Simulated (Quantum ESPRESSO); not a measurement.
Crystal: TiSe.

```
CELL_PARAMETERS angstrom
3.55900 0.00000 0.00000
-1.77950 3.08218 0.00000
0.00000 0.00000 6.22000
ATOMIC_POSITIONS crystal
Se 0.66667 0.33333 0.75000
Se 0.33333 0.66667 0.25000
Ti 0.00000 0.00000 0.50000
Ti 0.00000 0.00000 0.00000
```

Program: Quantum ESPRESSO 7.5. Alike in all runs: task single point; potentials or basis SSSP 1.3 efficiency PBE; no spin polarisation; cell as given; k mesh 9 × 9 × 5; cutoff (eV) 748; smearing fermi-dirac 0.05 eV.

Order these runs on this cell by their pressure, lowest first.
A. level PBE+U; U Ti d U = 4 eV; mixing beta 0.3
B. level PBE+U; U Ti d U = 2 eV; mixing beta 0.3
C. level PBE+U; U Ti d U = 5 eV; mixing beta 0.3
D. level PBE+U; U Ti d U = 8 eV; mixing beta 0.3
E. level PBE; mixing beta 0.5

E (4.6 GPa), B (7.4 GPa), A (10.6 GPa), C (12.6 GPa), D (18.6 GPa).

Caveats: U without spin polarisation on a metal has little footing (some runs).

Wall-clock times with 4 atoms in the input: PBE single point, 77 s; PBE+U single point (4 runs), 82 s to 2.1 min each. They ran on one thread of Arm Neoverse V1. The times give a sense of scale, and aren't a controlled comparison. The hosts were shared with other jobs, which can slow a run.
